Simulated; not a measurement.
Structures of Tl$_{2}$S: which is lowest?

Plane-wave DFT with scalar-relativistic PAW potentials, cutoff 420 eV, Γ-centred meshes chosen by cell and gap, Gaussian smearing with energies taken to zero width. Every cell was relaxed (cell and atoms) in a run of its own, within the symmetry of its start. Functional: PBE.

Relaxed structures (starts from databases or built by putting these elements on another compound's sites):
A. I4/mcm, 6 atoms in the computed cell, a = 6.759 Å, c = 7.806 Å; sites (symmetry × multiplicity) Tl m.2m × 8, S 422 × 4; start: built
B. Fm-3m, 3 atoms in the computed cell, a = 7.374 Å; sites (symmetry × multiplicity) Tl -43m × 8, S m-3m × 4; start: built
C. P-3m1, 3 atoms in the computed cell, a = 4.279 Å, c = 6.363 Å; sites (symmetry × multiplicity) Tl 3m. × 2, S -3m. × 1; start: database
D. P6/mmm, 3 atoms in the computed cell, a = 5.197 Å, c = 3.739 Å; sites (symmetry × multiplicity) Tl -6m2 × 2, S 6/mmm × 1; start: built

Task: Rank them by energy. Could pressure change the order?

Result:
| structure | group | E − E(lowest) (meV/atom) | V (Å³/atom) | gap on mesh (eV) |
| --- | --- | --- | --- | --- |
| C | P-3m1 | 0.0 | 33.64 | 0.23 |
| B | Fm-3m | 115 | 33.41 | 0.11 |
| A | I4/mcm | 177 | 29.72 | 0.00 |
| D | P6/mmm | 420 | 29.15 | 0.00 |

C is lowest, 115 meV/atom under B. A is denser by 3.92 Å³/atom, so pressure favours it: ΔE/ΔV, with ΔE in eV and 1 eV/Å³ = 160.2 GPa, gives about 7 GPa for equal enthalpy if both cells were rigid, a rough figure since the two compress differently. Other structures may lie lower than all of these, and vibrations aren't counted.

Spin-orbit coupling is left out, which matters for the bands of heavy elements. An odd mesh misses points on the zone edge, so a gap read on it can be too wide. For Tl, Pb and Bi spin-orbit coupling shifts energies too.

Run times: 4 timed runs behind this (PBE cell relaxation; inputs of 3 to 6 atoms) took 12 s to 2.7 min of wall time each, on one thread of various Arm Neoverse and Intel Xeon processors. Launch command: `dft run input.yaml --threads 1 --pin off --max-ram 2560MiB --backend cpu --events-out ev --progress --plain --runs-dir out`. The hosts were shared with other jobs. The program was a development build.
